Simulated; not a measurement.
# Nb: a listed cell, distorted in several ways

How do energy, forces, pressure and gap of Nb change under moves of single atoms, further strains and shifts, swapped elements? Each case is one self-consistent run.

Computed with an electronic-structure code (DFT PBEsol, scalar-relativistic, plane waves, PAW, unless a step's input says otherwise).

1 further run of the same task is left out (set aside as unsound or not needed).

### 1 The system as given

The structure is cubic, space group Fm-3m (No. 225). Conventional cell: a = 4.230 Å, b = 4.230 Å, c = 4.230 Å, α = 90.00°, β = 90.00°, γ = 90.00°. Around Nb (site symmetry m-3m) lie 12 Nb at 2.99 Å.

As a file:

```
Nb
1.0
     0.00000    2.11500    2.11500
     2.11500    0.00000    2.11500
     2.11500    2.11500    0.00000
Nb
1
Cartesian
  0.0000 0.0000 0.0000
```

The structure comes from the Crystallography Open Database.

### 2 One element swapped, cell strained: Nb → Mo, first probe

What differs from the listed cell: Mo takes all sites of Nb, and lengths are scaled by 0.963 as a first guess of the size; strain xx, yy, zz, yz, xz, xy = +4.3, +4.3, +4.3, +0.0, +0.0, +0.0 %.

input.yaml

```yaml
crystal:
  lattice:
    - [0.0, 2.1255860909, 2.1255860909]
    - [2.1255860909, 0.0, 2.1255860909]
    - [2.1255860909, 2.1255860909, 0.0]
  atoms:
    - { symbol: Mo, position: [0.0, 0.0, 0.0] }
basis:
  ecutwfc: 420
kpoints:
  mp_grid: { grid: [8, 8, 8] }
hamiltonian:
  xc: pbesol
scf:
  occupations: { method: gaussian, width: 0.1 }
output:
  forces: true
  stress: true
  eigenvalues: true
```

What it wrote:

```text
Warning: RAYON_NUM_THREADS=1 ignored (pool sized by the plan → 1); use --threads N
Engine: dft, aarch64-unknown-linux-gnu
Pseudopotentials: kind: paw
Pseudopotential: Mo, paw, valence charge 14, recommended cutoff 420 eV (normal), Mo.paw
Functional definition: PBEsol
  exchange = pbesol_x
  correlation = pbesol_c
Crystal: 1 atoms, lattice volume = 19.207 Å³
Basis set: ecut = 420 eV, 339 PW (Γ), exchange–correlation on 48×48×48 points (8 copies of the dense FFT grid, shifted against one another)
Bands: 11, of which v1, the nominal top of the filled ones, is band 7 counted from 1 (6 counted from 0)
Symmetry: 48 space group operations
Space group: Fm-3m (ITA 225), of the structure as read, at distance tolerance 2.7e-5 Å
k-points: 29 of 512
Non-local potential: Mo, projectors of the file, l = 0: 3, l = 1: 2, l = 2: 2, l = 3: 1
PAW form: soft (Blöchl's): semilocal exchange-correlation on the pseudo side does not see the compensation charge
PAW frozen core: Mo, regenerated for the run's functional, and the local potential with it (the file was generated under x = pbe(κ = 0.804, μ = 0.2195149727645171), c = pbe(β = 0.06672455060314922))
PAW one-centre angular grid: Mo, 590 points (default); XC on 64 Gauss nodes
Initial density: superposition of atomic densities (neutral atoms: chi_scale 0, normalization atom), corrected by the library's trained network
Initial wavefunctions: pseudopotential atomic-orbital guess
Functional: x = pbesol(κ = 0.804, μ = 0.12345679012345678), c = pbesol(β = 0.046)
SCF iter   1: F=—  HF=-4896.545494 eV  |F-HF|=—  |Δ(HF+E_count)|=         —  Δρ=3.33e-3  dr2=1.06e-3  ethr=1.77e-3  ⟨swp⟩=4.9  Hψ=1860  notcnv=0
preconditioner: auto → none  [metal: Δε(μ)=0.070 eV  Ē_g=6.520 eV  σ=0.100 eV  W_gap=0.38  n_scr=8 (ndim 8)  ℏωp=20.8 eV  f_vac=0.000  D(μ)=1.97/eV (n_scr^D=26)  sad-step TF]
SCF iter   2: F=—  HF=-4896.545576 eV  |F-HF|=—  |Δ(HF+E_count)|=   8.22e-5  Δρ=1.68e-3  dr2=2.00e-4  ethr=7.55e-6  ⟨swp⟩=2.6  Hψ=738  notcnv=0
SCF iter   3: F=—  HF=-4896.545619 eV  |F-HF|=—  |Δ(HF+E_count)|=   4.23e-5  Δρ=2.87e-4  dr2=7.88e-6  ethr=1.43e-6  ⟨swp⟩=2.0  Hψ=445  notcnv=0
SCF iter   4: F=—  HF=-4896.545616 eV  |F-HF|=—  |Δ(HF+E_count)|=   2.70e-6  Δρ=4.78e-5  dr2=1.86e-7  ethr=5.63e-8  ⟨swp⟩=2.8  Hψ=508  notcnv=0
iter 5 did not close the SCF: its close was put off for the readings that it lacked (scf_convergence_deferred on its scf_iter line)
SCF iter   5: F=-4896.545616 eV  HF=-4896.545616 eV  |F-HF|=3.55e-9  |Δ(HF+E_count)|=   1.29e-7  Δρ=1.13e-5  dr2=7.98e-9  ethr=1.33e-9  ⟨swp⟩=2.2  Hψ=365  notcnv=0
SCF iter   6: F=-4896.545616 eV  HF=-4896.545616 eV  |F-HF|=3.20e-10  |Δ(HF+E_count)|=   2.77e-9  Δρ=2.74e-6  dr2=4.96e-10  ethr=5.70e-11  ⟨swp⟩=2.0  Hψ=1017  notcnv=0
SCF 1 converged in 6 iterations: F = -4896.545616 eV  dr2 = 4.96e-10
SCF converged after 6 iterations
Free energy (F): -4896.545616 eV
Harris-Foulkes:  -4896.545616 eV  (|F-HF|=3.20e-10)
Internal energy: -4896.535792 eV  (E = F + TS)
E sigma→0 (E₀):  -4896.540704 eV
Entropy (-TS):   -0.009824 eV (-9.824 meV/atom)
Fermi energy:    15.964711 eV
--- Per-component energies (eV) ---
  E_band       = -117.024990
  E_kinetic    = 433.666940
  E_local      = -934.082439  (includes V_loc(G=0)·N_el)
  E_nonlocal   = 144.290909
  E_hartree    = 303.946466
  E_xc         = -179.377976
  E_vxc        = -224.445975  (∫ρ·V_xc dr)
  E_paw        = -3143.256306  (= ΣΔE_a)
  E_vpaw       = -144.346916  (= ΣTr[D̂ρ^β])
  E_aug_tail   = 0.000039  (compensation charges beyond the density's cutoff)
  E_ewald      = -1521.932726
  E_core_change = 0.209299  (= ΣΔE_core)
  E_smearing   = -0.009824  (= −TS)
  E_closure    = 0.000000  (closes the sum)
  Σ components = -4896.545616   (vs F -4896.545616, Δ=0.00e0)
--- Forces (eV/Å), atoms counted from 1 ---
  atom   1  Mo    -0.00000000    -0.00000000     0.00000000
  max |Σ_I F_I| component: 2.67e-32 eV/Å
--- Stress (GPa, compression-positive) ---
      -34.876019      -0.000000       0.000000
       -0.000000     -34.876019      -0.000000
        0.000000      -0.000000     -34.876019
  P = ⅓ Tr σ = -34.8760 GPa (-348.760 kbar)
--- Band table (eV; the first three rows and the last of 29) ---
  k-point 0: bands = ["-44.7826", "-18.4214", "-18.4214", "-18.4214", "9.8526", "15.4935", "15.4935", "15.4935", "17.5260", "17.5260", "28.8395"]
  k-point 1: bands = ["-44.7674", "-18.5302", "-18.4358", "-18.4358", "10.3610", "15.2083", "15.6923", "15.6923", "17.4077", "17.4077", "29.6820"]
  k-point 2: bands = ["-44.7306", "-18.7871", "-18.4704", "-18.4704", "11.5363", "14.9312", "15.8090", "15.8090", "17.6490", "17.6490", "28.7336"]
  k-point 28: bands = ["-44.6436", "-18.8912", "-18.8912", "-18.6906", "13.3182", "14.5358", "14.5358", "17.0695", "19.5513", "24.9728", "24.9728"]
```

It took 0.68 s on 1 thread of an Arm CPU, shared host; peak memory 0.25 GiB.

### 3 Substitution of an element, cell strained: Nb → Mo

Edit input.yaml of step 2 so:

```diff
@@ -10,3 +10,3 @@
 kpoints:
-  mp_grid: { grid: [8, 8, 8] }
+  mp_grid: { grid: [16, 16, 16] }
 hamiltonian:
@@ -19 +19,2 @@
   eigenvalues: true
+  populations: true
```

What it wrote:

```text
Warning: RAYON_NUM_THREADS=1 ignored (pool sized by the plan → 1); use --threads N
[... 6 set-up lines as earlier in the session ...]
Crystal: 1 atoms, lattice volume = 19.207 Å³
Basis set: ecut = 420 eV, 339 PW (Γ), exchange–correlation on 48×48×48 points (8 copies of the dense FFT grid, shifted against one another)
Bands: 11, of which v1, the nominal top of the filled ones, is band 7 counted from 1 (6 counted from 0)
[... 2 set-up lines as earlier in the session ...]
k-points: 145 of 4096
[... 7 set-up lines as earlier in the session ...]
SCF iter   1: F=—  HF=-4896.553337 eV  |F-HF|=—  |Δ(HF+E_count)|=         —  Δρ=2.77e-3  dr2=4.41e-4  ethr=1.77e-3  ⟨swp⟩=4.9  Hψ=9299  notcnv=0
preconditioner: auto → none  [metal: Δε(μ)=0.019 eV  Ē_g=6.527 eV  σ=0.100 eV  W_gap=0.11  n_scr=8 (ndim 8)  ℏωp=20.8 eV  f_vac=0.000  D(μ)=1.69/eV (n_scr^D=14)  sad-step TF]
SCF iter   2: F=—  HF=-4896.553622 eV  |F-HF|=—  |Δ(HF+E_count)|=   2.85e-4  Δρ=1.49e-3  dr2=1.06e-4  ethr=3.15e-6  ⟨swp⟩=2.2  Hψ=3523  notcnv=0
SCF iter   3: F=—  HF=-4896.553732 eV  |F-HF|=—  |Δ(HF+E_count)|=   1.10e-4  Δρ=3.36e-4  dr2=1.27e-5  ethr=7.58e-7  ⟨swp⟩=1.2  Hψ=1733  notcnv=0
SCF iter   4: F=—  HF=-4896.553729 eV  |F-HF|=—  |Δ(HF+E_count)|=   2.38e-6  Δρ=8.16e-5  dr2=5.15e-7  ethr=9.04e-8  ⟨swp⟩=2.4  Hψ=2490  notcnv=0
iter 5 did not close the SCF: its close was put off for the readings that it lacked (scf_convergence_deferred on its scf_iter line)
SCF iter   5: F=-4896.553729 eV  HF=-4896.553729 eV  |F-HF|=6.09e-11  |Δ(HF+E_count)|=   1.54e-7  Δρ=1.34e-5  dr2=1.87e-8  ethr=3.68e-9  ⟨swp⟩=2.0  Hψ=1734  notcnv=0
SCF iter   6: F=-4896.553729 eV  HF=-4896.553729 eV  |F-HF|=3.92e-10  |Δ(HF+E_count)|=   9.04e-9  Δρ=2.84e-6  dr2=6.74e-10  ethr=1.34e-10  ⟨swp⟩=2.2  Hψ=5351  notcnv=0
SCF 1 converged in 6 iterations: F = -4896.553729 eV  dr2 = 6.74e-10
SCF converged after 6 iterations
Free energy (F): -4896.553729 eV
Harris-Foulkes:  -4896.553729 eV  (|F-HF|=3.92e-10)
Internal energy: -4896.545299 eV  (E = F + TS)
E sigma→0 (E₀):  -4896.549514 eV
Entropy (-TS):   -0.008430 eV (-8.430 meV/atom)
Fermi energy:    16.007614 eV
--- Per-component energies (eV) ---
  E_band       = -116.827129
  E_kinetic    = 433.769146
  E_local      = -934.437871  (includes V_loc(G=0)·N_el)
  E_nonlocal   = 144.346935
  E_hartree    = 304.165750
  E_xc         = -179.386306
  E_vxc        = -224.457743  (∫ρ·V_xc dr)
  E_paw        = -3143.279566  (= ΣΔE_a)
  E_vpaw       = -144.378369  (= ΣTr[D̂ρ^β])
  E_aug_tail   = 0.000039  (compensation charges beyond the density's cutoff)
  E_ewald      = -1521.932726
  E_core_change = 0.209299  (= ΣΔE_core)
  E_smearing   = -0.008430  (= −TS)
  E_closure    = 0.000000  (closes the sum)
  Σ components = -4896.553729   (vs F -4896.553729, Δ=0.00e0)
--- Forces (eV/Å), atoms counted from 1 ---
  atom   1  Mo    -0.00000000    -0.00000000     0.00000000
  max |Σ_I F_I| component: 5.14e-32 eV/Å
--- Stress (GPa, compression-positive) ---
      -35.150944      -0.000000       0.000000
       -0.000000     -35.150944      -0.000000
        0.000000      -0.000000     -35.150944
  P = ⅓ Tr σ = -35.1509 GPa (-351.509 kbar)
--- Band table (eV; the first three rows and the last of 145) ---
  k-point 0: bands = ["-44.7611", "-18.4014", "-18.4014", "-18.4014", "9.8533", "15.5055", "15.5055", "15.5055", "17.5390", "17.5390", "28.8416"]
  k-point 1: bands = ["-44.7572", "-18.4299", "-18.4052", "-18.4052", "9.9848", "15.4239", "15.5625", "15.5625", "17.4991", "17.4991", "29.0727"]
  k-point 2: bands = ["-44.7459", "-18.5103", "-18.4158", "-18.4158", "10.3619", "15.2196", "15.7044", "15.7044", "17.4204", "17.4204", "29.6850"]
  k-point 144: bands = ["-44.6220", "-18.8718", "-18.8718", "-18.6709", "13.3236", "14.5451", "14.5451", "17.0802", "19.5675", "24.9797", "24.9797"]
--- Löwdin populations: 1 site ---
  site symbol       q [e]
     0     Mo     13.9187
  spilling = 0.005807 (of n_electrons = 14.000000)
```

It took 2.5 s on 1 thread of an Arm CPU, shared host; peak memory 0.29 GiB.

By site:

| atom | Löwdin electrons |
| --- | --- |
| Mo1 | 13.92 |

### 4 A change within a subgroup

The change: strain xx, yy, zz, yz, xz, xy = -6.2, -6.2, +2.8, -2.6, -2.6, -4.0 %.

input.yaml

```yaml
crystal:
  lattice:
    - [-0.13910355, 1.930149, 2.120499]
    - [1.930149, -0.13910355, 2.120499]
    - [1.90013715, 1.90013715, -0.1090917]
  atoms:
    - { symbol: Nb, position: [0.0, 0.0, 0.0] }
basis:
  ecutwfc: 420
kpoints:
  mp_grid: { grid: [16, 16, 16] }
hamiltonian:
  xc: pbesol
scf:
  occupations: { method: gaussian, width: 0.1 }
output:
  forces: true
  stress: true
  eigenvalues: true
```

What it wrote:

```text
Warning: RAYON_NUM_THREADS=1 ignored (pool sized by the plan → 1); use --threads N
[... 2 set-up lines as earlier in the session ...]
Pseudopotential: Nb, paw, valence charge 13, recommended cutoff 420 eV (normal), Nb.paw
[... 3 set-up lines as earlier in the session ...]
Crystal: 1 atoms, lattice volume = 17.079 Å³
Basis set: ecut = 420 eV, 333 PW (Γ), exchange–correlation on 40×40×36 points (8 copies of the dense FFT grid, shifted against one another)
Bands: 11, of which v1, the nominal top of the filled ones, is band 7 counted from 1 (6 counted from 0)
Symmetry: 4 space group operations
Space group: C2/m (ITA 12), of the structure as read, at distance tolerance 2.6e-5 Å
k-points: 1098 of 4096
Non-local potential: Nb, projectors of the file, l = 0: 3, l = 1: 2, l = 2: 2, l = 3: 1
[... 1 set-up line as earlier in the session ...]
PAW frozen core: Nb, regenerated for the run's functional, and the local potential with it (the file was generated under x = pbe(κ = 0.804, μ = 0.2195149727645171), c = pbe(β = 0.06672455060314922))
PAW one-centre angular grid: Nb, 590 points (default); XC on 64 Gauss nodes
[... 3 set-up lines as earlier in the session ...]
SCF iter   1: F=—  HF=-4495.166041 eV  |F-HF|=—  |Δ(HF+E_count)|=         —  Δρ=5.42e-3  dr2=2.63e-3  ethr=1.77e-3  ⟨swp⟩=5.0  Hψ=70691  notcnv=0
preconditioner: auto → none  [metal: Δε(μ)=0.002 eV  Ē_g=7.892 eV  σ=0.100 eV  W_gap=0.01  n_scr=4 (ndim 8)  ℏωp=20.1 eV  f_vac=0.000  D(μ)=1.27/eV (n_scr^D=14)  sad-step TF]
SCF iter   2: F=—  HF=-4495.165513 eV  |F-HF|=—  |Δ(HF+E_count)|=   5.28e-4  Δρ=3.09e-3  dr2=8.71e-4  ethr=2.02e-5  ⟨swp⟩=1.8  Hψ=22411  notcnv=0
SCF iter   3: F=—  HF=-4495.165311 eV  |F-HF|=—  |Δ(HF+E_count)|=   2.02e-4  Δρ=3.71e-4  dr2=1.68e-5  ethr=6.70e-6  ⟨swp⟩=2.0  Hψ=16459  notcnv=0
SCF iter   4: F=—  HF=-4495.165305 eV  |F-HF|=—  |Δ(HF+E_count)|=   6.23e-6  Δρ=8.11e-5  dr2=4.72e-7  ethr=1.29e-7  ⟨swp⟩=2.0  Hψ=18287  notcnv=0
iter 5 did not close the SCF: its close was put off for the readings that it lacked (scf_convergence_deferred on its scf_iter line)
SCF iter   5: F=-4495.165305 eV  HF=-4495.165305 eV  |F-HF|=3.10e-9  |Δ(HF+E_count)|=   8.77e-9  Δρ=1.44e-5  dr2=1.50e-8  ethr=3.63e-9  ⟨swp⟩=1.5  Hψ=15047  notcnv=0
SCF iter   6: F=-4495.165305 eV  HF=-4495.165305 eV  |F-HF|=6.81e-10  |Δ(HF+E_count)|=  8.48e-10  Δρ=4.01e-6  dr2=1.20e-9  ethr=1.15e-10  ⟨swp⟩=2.3  Hψ=39042  notcnv=0
SCF 1 converged in 6 iterations: F = -4495.165305 eV  dr2 = 1.20e-9
SCF converged after 6 iterations
Free energy (F): -4495.165305 eV
Harris-Foulkes:  -4495.165305 eV  (|F-HF|=6.81e-10)
Internal energy: -4495.158897 eV  (E = F + TS)
E sigma→0 (E₀):  -4495.162101 eV
Entropy (-TS):   -0.006407 eV (-6.407 meV/atom)
Fermi energy:    19.058863 eV
--- Per-component energies (eV) ---
  E_band       = -53.477799
  E_kinetic    = 397.884309
  E_local      = -668.311312  (includes V_loc(G=0)·N_el)
  E_nonlocal   = 122.206839
  E_hartree    = 208.909883
  E_xc         = -175.375653
  E_vxc        = -213.692773  (∫ρ·V_xc dr)
  E_paw        = -3018.087176  (= ΣΔE_a)
  E_vpaw       = -109.383909  (= ΣTr[D̂ρ^β])
  E_aug_tail   = 0.000006  (compensation charges beyond the density's cutoff)
  E_ewald      = -1362.574502
  E_core_change = 0.188709  (= ΣΔE_core)
  E_smearing   = -0.006407  (= −TS)
  E_closure    = 0.000000  (closes the sum)
  Σ components = -4495.165305   (vs F -4495.165305, Δ=0.00e0)
--- Forces (eV/Å), atoms counted from 1 ---
  atom   1  Nb     0.00000000    -0.00000000     0.00000000
  max |Σ_I F_I| component: 3.08e-33 eV/Å
--- Stress (GPa, compression-positive) ---
        5.916236      -0.780854      -0.796124
       -0.780854       5.916236      -0.796124
       -0.796124      -0.796124      17.565392
  P = ⅓ Tr σ = 9.7993 GPa (97.993 kbar)
--- Band table (eV; the first three rows and the last of 1098) ---
  k-point 0: bands = ["-35.4141", "-10.7541", "-10.6795", "-10.3664", "12.7576", "18.1034", "18.8296", "20.6062", "21.4384", "23.1096", "31.0917"]
  k-point 1: bands = ["-35.4021", "-10.7547", "-10.7103", "-10.4233", "12.9182", "18.1601", "18.8916", "20.4933", "21.4256", "22.9702", "31.3999"]
  k-point 2: bands = ["-35.3678", "-10.8407", "-10.7564", "-10.5386", "13.3663", "18.2762", "19.0553", "20.2503", "21.4475", "22.6312", "32.1441"]
  k-point 1097: bands = ["-34.9969", "-12.3813", "-11.1154", "-10.9116", "14.8363", "18.2827", "18.9043", "21.9945", "24.2898", "25.3051", "30.1701"]
```

It took 12 s on 1 thread of an Arm CPU, shared host; peak memory 0.47 GiB.

[end of part 1 of 2]
